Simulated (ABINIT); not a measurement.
Runs of ABINIT 10.8.3 (patched build) on MgSe. Symmetry: Fm-3m, No. 225, cubic system. The conventional cell has a = 5.451 Å, b = 5.451 Å, c = 5.451 Å, α = 90.00°, β = 90.00°, γ = 90.00°. Se (site symmetry m-3m) is surrounded by 6 Mg at 2.73 Å. Around Mg (site symmetry m-3m) lie 6 Se at 2.73 Å. 

```csv
task,level,potentials or basis,cutoff (eV),fine-grid cutoff,gap on the mesh (eV),pressure (GPa)
band structure,LDA,JTH PAW LDA v2.0,517,1034.03 eV,1.65,-2.2
band structure,TB-mBJ,JTH PAW LDA v2.0,626,1224.51 eV,2.89,-
band structure,PBEsol,JTH PAW PBE v2.0,517,1034.03 eV,1.75,(a)
band structure,r2SCAN,JTH PAW PBE v2.0,626,1224.51 eV,2.49,(b)
```

Alike in all rows: no spin polarisation; cell as given; k mesh 8 × 8 × 8; smearing fermi-dirac 0.05 eV.

Problem. Estimate the missing entries.

Solution. (a) -0.2; (b) 0.8.

Caveats: the PAW data sets were made with another functional, which shifts forces and pressure a little (some runs); the constant c of TB-mBJ comes from the pseudo density here, which moves gaps by up to 0.3 eV between sets of potentials (some runs).

A k mesh can miss the band edges, and the runs leave out spin-orbit coupling on Se.

Runs at the PBE level aren't shown here.

Wall times with 2 atoms in the input: LDA band structure, 32 s; PBEsol band structure, 39 s; r2SCAN band structure, 2.5 min; TB-mBJ band structure, 4.2 min. They ran on one thread of Intel Xeon Platinum 8488C (Sapphire Rapids). Launch command: `abinit run.abi > log 2>&1`. This isn't a like-for-like benchmark. The hosts were shared with other jobs, which can slow a run.
